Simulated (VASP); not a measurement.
# AlP (F-43m) in VASP: notebook

Runs on AlP. Level: PBE0. Tasks: single point.

All numbers are computed with VASP 6.6.1; they aren't measurements. Logs are shortened: lines on timing, memory, paths and dates and some standing lists are left out, and cuts for length are marked.

## (1) Starting point

The structure is cubic, space group F-43m (No. 216). Conventional cell: a = 5.451 Å, b = 5.451 Å, c = 5.451 Å, α = 90.00°, β = 90.00°, γ = 90.00°. P (site symmetry -43m) is surrounded by 4 Al at 2.36 Å. Al (site symmetry -43m) is surrounded by 4 P at 2.36 Å.

## (2) Single point, PBE0

Contents of POSCAR:

```
AlP
1.0
    0.0000000000      2.7255000000      2.7255000000
    2.7255000000      0.0000000000      2.7255000000
    2.7255000000      2.7255000000      0.0000000000
P Al
1 1
Direct
    0.7500000000      0.7500000000      0.7500000000
    0.0000000000      0.0000000000      0.0000000000
```

Contents of INCAR.step1:

```
ALGO     = Normal         # electronic algorithm
EDIFF    = 1E-5           # SCF threshold, eV
ENCUT    = 340            # plane-wave cutoff, eV
GGA      = PE             # functional
ISIF     = 2              # what is computed and relaxed
ISMEAR   = 0              # smearing method
LASPH    = T              # aspherical terms in the spheres
LCHARG   = F              # write CHGCAR
LREAL    = F              # projectors in reciprocal space
LWAVE    = T              # write WAVECAR
NBANDS   = 12             # bands
NELM     = 100            # most SCF steps
NKRED    = 1            
PREC     = Accurate       # precision mode
SIGMA    = 0.01           # smearing width, eV
```

Contents of INCAR.step2:

```
AEXX     = 0.25           # exact-exchange fraction
ALGO     = Normal         # electronic algorithm
EDIFF    = 1E-6           # SCF threshold, eV
ENCUT    = 340            # plane-wave cutoff, eV
GGA      = PE             # functional
ISIF     = 2              # what is computed and relaxed
ISMEAR   = 0              # smearing method
ISTART   = 1            
LASPH    = T              # aspherical terms in the spheres
LCHARG   = F              # write CHGCAR
LHFCALC  = T              # exact exchange
LREAL    = F              # projectors in reciprocal space
LWAVE    = F              # write WAVECAR
NBANDS   = 12             # bands
NELM     = 100            # most SCF steps
NKRED    = 1            
PREC     = Accurate       # precision mode
PRECFOCK = Fast         
SIGMA    = 0.01           # smearing width, eV
```

Contents of KPOINTS:

```
k-points
0
Gamma
  6 6 6
```

Potentials or basis: VASP PAW PBE potentials, release 64 (P, Al).

On the command line:

```sh
$ cat potpaw_PBE.64/P/POTCAR potpaw_PBE.64/Al/POTCAR > POTCAR
$ cp INCAR.step1 INCAR
$ mpirun -np 1 vasp_std > vasp.out
$ cp INCAR.step2 INCAR
$ mpirun -np 1 vasp_std > vasp.out
```

OUTCAR:

```text
AEXX = 0.25
   EDIFF = 1E-6
   ENCUT = 340
   GGA = PE
   ISIF = 2
   ISMEAR = 0
   ISTART = 1
   LASPH = T
   LHFCALC = T
   LREAL = F
   NELM = 100
   NKRED = 1
   PREC = Accurate
   PRECFOCK = Fast

 Found     16 irreducible k-points:

 Following reciprocal coordinates:
            Coordinates               Weight
  0.000000  0.000000  0.000000      1.000000
  0.166667  0.000000  0.000000      8.000000
  0.333333  0.000000  0.000000      8.000000
  0.500000  0.000000  0.000000      4.000000
  0.166667  0.166667  0.000000      6.000000
  0.333333  0.166667  0.000000     24.000000
   k-points           NKPTS =     16   k-points in BZ     NKDIM =    216   number of bands    NBANDS=     12
   number of dos      NEDOS =    301   number of ions     NIONS =      2
   total plane-waves  NPLWV =  13824
   dimension x,y,z NGX =    24 NGY =   24 NGZ =   24
   dimension x,y,z NGXF=    48 NGYF=   48 NGZF=   48
   ions per type =               1   1
   NGX,Y,Z   is equivalent  to a cutoff of  10.35, 10.35, 10.35 a.u.
   NGXF,Y,Z  is equivalent  to a cutoff of  20.70, 20.70, 20.70 a.u.
 SYSTEM =  unknown system
   PREC   = accura    normal or accurate (medium, high low for compatibility)
   ISTART =      1    job   : 0-new  1-cont  2-samecut
   ICHARG =      0    charge: 1-file 2-atom 10-const
   ISPIN  =      1    spin polarized calculation?
   LNONCOLLINEAR =      F non collinear calculations
   LSORBIT =      F    spin-orbit coupling
   LASPH  =      T    aspherical Exc in radial PAW
   ENCUT  =  340.0 eV  24.99 Ry    5.00 a.u.   5.80  5.80  5.80*2*pi/ulx,y,z
   NELM   =    100;   NELMIN=  2; NELMDL=  0     # of ELM steps
   EDIFF  = 0.1E-05   stopping-criterion for ELM
   LREAL  =      F    real-space projection
   EDIFFG = 0.1E-04   stopping-criterion for IOM
   NSW    =      0    number of steps for IOM
   IBRION =     -1    ionic relax: 0-MD 1-quasi-New 2-CG
   NFREE  =      0    steps in history (QN), initial steepest desc. (CG)
   ISIF   =      2    stress and relaxation
   ISYM   =      3    0-nonsym 1-usesym 2-fastsym
   POTIM  = 0.5000    time-step for ionic-motion
   TEBEG  =    0.0;   TEEND  =   0.0 temperature during run
   PSTRESS=    0.0 pullay stress
   NELECT =       8.0000    total number of electrons
   NUPDOWN=      -1.0000    fix difference up-down
   EMIN   =  10.00;   EMAX   =-10.00  energy-range for DOS
   EFERMI =   0.00;   METHOD = LEGACY
   ISMEAR =     0;   SIGMA  =   0.01  broadening in eV -4-tet -1-fermi 0-gaus
   EFERMI_NEDOS =   21; number of points for ismear=-14 and -15
   IALGO  =     38    algorithm
   IMIX   =      1    mixing-type and parameters
     AMIX     =   0.40;   BMIX     =  1.00
     AMIX_MAG =   1.60;   BMIX_MAG =  1.00
  volume/ion in A,a.u.               =      20.25       136.63
  Fermi-wavevector in a.u.,A,eV,Ry     =   0.953488  1.801831 12.369596  0.909140
  Thomas-Fermi vector in A             =   2.082148
   LORBIT       =      0    0 simple, 1 ext, 2 COOP (PROOUT), +10 PAW based schemes
   GGA     = PE    functional components
   LHFCALC =     T    Hartree Fock is set to
   PRECFOCK=fast      Normal, Fast or Accurate (Low or Medium for compatibility)
   ENCUT4O =  -1.0   cutoff for four orbital integrals eV
   NKREDX  =     1    reduce k-point grid by
   NKREDY  =     1    reduce k-point grid by
   NKREDZ  =     1    reduce k-point grid by
   AEXX    =    0.2500 exact exchange contribution
   HFSCREEN=    0.0000 screening length (either q_TF or 0.3 A-1)
   HFSCREENC=   0.0000 screening length for correlation (either q_TF or 0.3 A-1)
   ENCUTFOCK=  -1.0 apply spherical cutoff to Coloumb kernel
   IVDW    =     0    specifies the selected vdW correction
   LEPSILON=     F    determine dielectric tensor
   LRPA    =     F    only Hartree local field effects (RPA)
 non-spin polarized calculation
 Gauss-broadening in eV      SIGMA  =   0.01
  energy-cutoff  :      340.00
  volume of cell :       40.49
 maximum number of plane-waves:       589
  NGX = 14; NGY = 14; NGZ = 14

 number of electron       8.0000003 magnetization

 Free energy of the ion-electron system (eV)
  ---------------------------------------------------
  ext. energy  EPLUGINS =         0.00000000
  ---------------------------------------------------
  free energy    TOTEN  =       -12.90195843 eV

  energy without entropy =      -12.90195843  energy(sigma->0) =      -12.90195843

 E-fermi :   3.8293     XC(G=0):  -7.3115

 val. band max:        3.7861582540   @ k =   0.0000   0.0000   0.0000
 cond. band min:       6.7407505652   @ k =   0.5000   0.5000   0.0000
 fundamental gap:      2.9545923112
 Fermi energy:         3.8292756178

 k-point     1 :       0.0000    0.0000    0.0000
  band No.  band energies     occupation
      1      -9.0931      2.00000
      2       3.7862      2.00000
      3       3.7862      2.00000
      4       3.7862      2.00000
      5       8.7554      0.00000
      6      10.0125      0.00000
      7      10.0125      0.00000
      8      10.0125      0.00000
      9      14.5707      0.00000
     10      14.5707      0.00000
     11      15.9193      0.00000
     12      18.0058      0.00000

 k-point     2 :       0.1667    0.0000    0.0000
  band No.  band energies     occupation
      1      -8.7549      2.00000
      2       1.7418      2.00000
      3       3.5196      2.00000
      4       3.5196      2.00000
      5       9.0484      0.00000
      6      10.4888      0.00000
      7      10.4888      0.00000
      8      11.2107      0.00000
      9      13.8501      0.00000
     10      13.8501      0.00000
     11      16.4860      0.00000
     12      17.9087      0.00000

 k-point     3 :       0.3333    0.0000    0.0000
  band No.  band energies     occupation
      1      -7.8713      2.00000
      2      -1.0603      2.00000
      3       3.1006      2.00000
      4       3.1006      2.00000
      5       8.4194      0.00000
      6      10.5271      0.00000
      7      10.5271      0.00000
      8      13.5848      0.00000
      9      14.8758      0.00000
     10      14.8758      0.00000
     11      16.0018      0.00000
     12      21.2676      0.00000

 k-point     4 :       0.5000    0.0000    0.0000
  band No.  band energies     occupation
      1      -7.2103      2.00000
      2      -2.4175      2.00000
      3       2.9299      2.00000
      4       2.9299      2.00000
      5       8.1634      0.00000
      6      10.2704      0.00000
      7      10.2704      0.00000
      8      13.8292      0.00000
      9      17.4621      0.00000
     10      17.4621      0.00000
     11      17.6820      0.00000
     12      18.5821      0.00000

 k-point     5 :       0.1667    0.1667    0.0000
  band No.  band energies     occupation
      1      -8.6407      2.00000
      2       1.9543      2.00000
      3       2.9628      2.00000
      4       2.9628      2.00000
      5       8.9424      0.00000
      6      10.1863      0.00000
      7      11.4321      0.00000
      8      11.4321      0.00000
      9      12.6962      0.00000
     10      15.1305      0.00000
     11      17.8340      0.00000
     12      18.8874      0.00000

 k-point     6 :       0.3333    0.1667    0.0000
  band No.  band energies     occupation
      1      -7.9244      2.00000
      2      -0.2205      2.00000
      3       2.3281      2.00000
      4       2.4791      2.00000
      5       8.7303      0.00000
      6      10.4520      0.00000
      7      11.3027      0.00000
      8      12.0244      0.00000
      9      15.0012      0.00000
     10      15.9947      0.00000
     11      17.6276      0.00000
     12      20.5081      0.00000

 [... further k-points ...]

------------------------ aborting loop because EDIFF is reached ----------------------------------------

  FORCE on cell =-STRESS in cart. coord.  units (eV):
  Direction    XX          YY          ZZ          XY          YZ          ZX
  --------------------------------------------------------------------------------------
  -------------------------------------------------------------------------------------
  Total        0.2261395      0.2261395      0.2261395      0.0000000     -0.0000000      0.0000000
  in kB        8.9478435      8.9478435      8.9478435      0.0000000     -0.0000000      0.0000000
  external PRESSURE =       8.9478435 kB  Pullay stress =       0.0000000 kB

 VOLUME and BASIS-vectors are now :
 -----------------------------------------------------------------------------
  energy-cutoff  :      340.00
  volume of cell :       40.49
      direct lattice vectors                 reciprocal lattice vectors
     0.000000000  2.725500000  2.725500000    -0.183452578  0.183452578  0.183452578
     2.725500000  0.000000000  2.725500000     0.183452578 -0.183452578  0.183452578
     2.725500000  2.725500000  0.000000000     0.183452578  0.183452578 -0.183452578

 POSITION                                       TOTAL-FORCE (eV/Angst)
 -----------------------------------------------------------------------------------
      4.08825      4.08825      4.08825         0.000000      0.000000      0.000000
      0.00000      0.00000      0.00000         0.000000     -0.000000     -0.000000
 -----------------------------------------------------------------------------------
    total drift:                                0.000001      0.000002      0.000002

  FREE ENERGIE OF THE ION-ELECTRON SYSTEM (eV)
  ---------------------------------------------------
  free  energy   TOTEN  =       -12.9019584277 eV

  energy  without entropy=      -12.9019584277  energy(sigma->0) =      -12.90195843
```

It took 2 min on 1 thread of AMD EPYC 9R45 (Zen 5), shared host; peak memory 0.11 GiB.

The run converged, but some of its settings lie outside the range that counts as converged, so its numbers aren't taken as properties of the crystal.

Results:

| Item | Value |
| --- | --- |
| Free energy | -12.9020 eV |
| Pressure | 0.9 GPa |
| Band gap on the k mesh | 2.95 eV, indirect (least direct gap 4.97 eV) |

Caveat: the PAW data sets were made with another functional, which shifts forces and pressure a little.

## (3) Single point, PBE0

POSCAR is that of step 2.

INCAR.step1, as its differences from that of step 2:

```diff
@@ -2,3 +2,3 @@
 EDIFF    = 1E-5           # SCF threshold, eV
-ENCUT    = 340            # plane-wave cutoff, eV
+ENCUT    = 400            # plane-wave cutoff, eV
 GGA      = PE             # functional
@@ -12,3 +12,3 @@
 NELM     = 100            # most SCF steps
-NKRED    = 1            
+NKRED    = 2            
 PREC     = Accurate       # precision mode
```

INCAR.step2, as its differences from that of step 2:

```diff
@@ -3,3 +3,3 @@
 EDIFF    = 1E-6           # SCF threshold, eV
-ENCUT    = 340            # plane-wave cutoff, eV
+ENCUT    = 400            # plane-wave cutoff, eV
 GGA      = PE             # functional
@@ -15,3 +15,3 @@
 NELM     = 100            # most SCF steps
-NKRED    = 1            
+NKRED    = 2            
 PREC     = Accurate       # precision mode
```

KPOINTS is that of step 2.

Potentials or basis: VASP PAW PBE potentials, release 64 (P, Al).

On the command line:

```sh
$ cat potpaw_PBE.64/P/POTCAR potpaw_PBE.64/Al/POTCAR > POTCAR
$ cp INCAR.step1 INCAR
$ mpirun -np 1 vasp_std > vasp.out
$ cp INCAR.step2 INCAR
$ mpirun -np 1 vasp_std > vasp.out
```

It took 32 s on 1 thread of AMD EPYC 9R45 (Zen 5), shared host; peak memory 0.13 GiB.

These settings aren't checked as converged: the numbers below hold their error.

What came out:

```
Free energy            : -12.9901 eV
Pressure               : 0.7 GPa
Band gap on the k mesh : 3.15 eV, indirect (least direct gap 5.20 eV)
```

Caveat: the PAW data sets were made with another functional, which shifts forces and pressure a little.

## (4) Single point, PBE0

POSCAR is that of step 3.

INCAR.step1, as its differences from that of step 3:

```diff
@@ -2,3 +2,3 @@
 EDIFF    = 1E-5           # SCF threshold, eV
-ENCUT    = 400            # plane-wave cutoff, eV
+ENCUT    = 460            # plane-wave cutoff, eV
 GGA      = PE             # functional
@@ -12,3 +12,3 @@
 NELM     = 100            # most SCF steps
-NKRED    = 2            
+NKRED    = 1            
 PREC     = Accurate       # precision mode
```

INCAR.step2, as its differences from that of step 3:

```diff
@@ -3,3 +3,3 @@
 EDIFF    = 1E-6           # SCF threshold, eV
-ENCUT    = 400            # plane-wave cutoff, eV
+ENCUT    = 460            # plane-wave cutoff, eV
 GGA      = PE             # functional
@@ -15,3 +15,3 @@
 NELM     = 100            # most SCF steps
-NKRED    = 2            
+NKRED    = 1            
 PREC     = Accurate       # precision mode
```

KPOINTS is that of step 3.

On the command line:

```sh
$ cat potpaw_PBE.64/P/POTCAR potpaw_PBE.64/Al/POTCAR > POTCAR
$ cp INCAR.step1 INCAR
$ mpirun -np 1 vasp_std > vasp.out
$ cp INCAR.step2 INCAR
$ mpirun -np 1 vasp_std > vasp.out
```

It took 2.8 min on 1 thread of AMD EPYC 9R45 (Zen 5), shared host; peak memory 0.13 GiB.

The run converged, but some of its settings lie outside the range that counts as converged, so its numbers aren't taken as properties of the crystal.

Results:

```
Free energy            : -12.9038 eV
Pressure               : 0.9 GPa
Band gap on the k mesh : 2.95 eV, indirect (least direct gap 4.97 eV)
```

Caveat: the PAW data sets were made with another functional, which shifts forces and pressure a little.
